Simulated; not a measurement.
The system is LaGe3Rh.

```
La Rh Ge
1.0
    -2.21609    2.21609    5.05065
     2.21609   -2.21609    5.05065
     2.21609    2.21609   -5.05065
La Rh Ge
1 1 3
Cartesian
  0.0000 0.0000 5.8455
  0.0000 0.0000 2.4130
  0.0000 0.0000 0.0038
  0.0000 2.2161 3.4539
  2.2161 0.0000 3.4539
```

The cell is a database's computed one.

| Quantity | Value |
| --- | --- |
| Program | unnamed code |
| Task | relaxation of cell and atoms |
| Functional | PBEsol |
| Potentials or basis | built-in PAW |
| Cutoff | 420 eV (not typed: the program's choice for these potentials) |
| k mesh | 9 × 9 × 9 |
| Occupations | fermi-dirac, width 0.05 eV |
| Spin | no spin polarisation |

At the start: volume 19.84 Å³/atom.

Question: Where does the relaxation end?

Answer: It ends after 5 steps and the volume is 19.39 Å³/atom (-2.3 %); space group I4mm (No. 107, to 0.05 Å).

The path:
```tsv
step	energy change (eV)	largest force (eV/Å)	volume (Å³)
1	0.0000	0.0779	99.22
2	-0.0154	0.0194	95.95
3	-0.0188	0.0080	96.96
4	-0.0188	0.0037	96.93
5	-0.0183	0.0036	96.93
```

Final structure:
```
CELL_PARAMETERS angstrom
-2.19947 2.19947 5.00891
2.19947 -2.19947 5.00891
2.19947 2.19947 -5.00891
ATOMIC_POSITIONS crystal
La 0.57959 0.57959 0.00000
Rh 0.23855 0.23855 0.00000
Ge 0.00000 0.00000 0.00000
Ge 0.84183 0.34183 0.50000
Ge 0.34183 0.84183 0.50000
```

Caveat: the plane-wave basis is chosen anew once the cell has moved, so the energies of steps on either side of that aren't comparable; the PAW data sets come from PBE, with cores solved anew for the run's functional, which leaves a small shift of forces and pressure.

Time and hardware: the PBEsol cell relaxation behind this (5 atoms in its input) took 60 s of wall time on 2 threads of Intel Xeon Platinum 8488C (Sapphire Rapids), with a peak memory of 0.64 GiB. The command was `dft run input.yaml --threads 2 --pin off --max-ram 5632MiB --backend cpu --events-out ev --progress --plain --runs-dir out`. The host was shared with other jobs. The program was a development build.
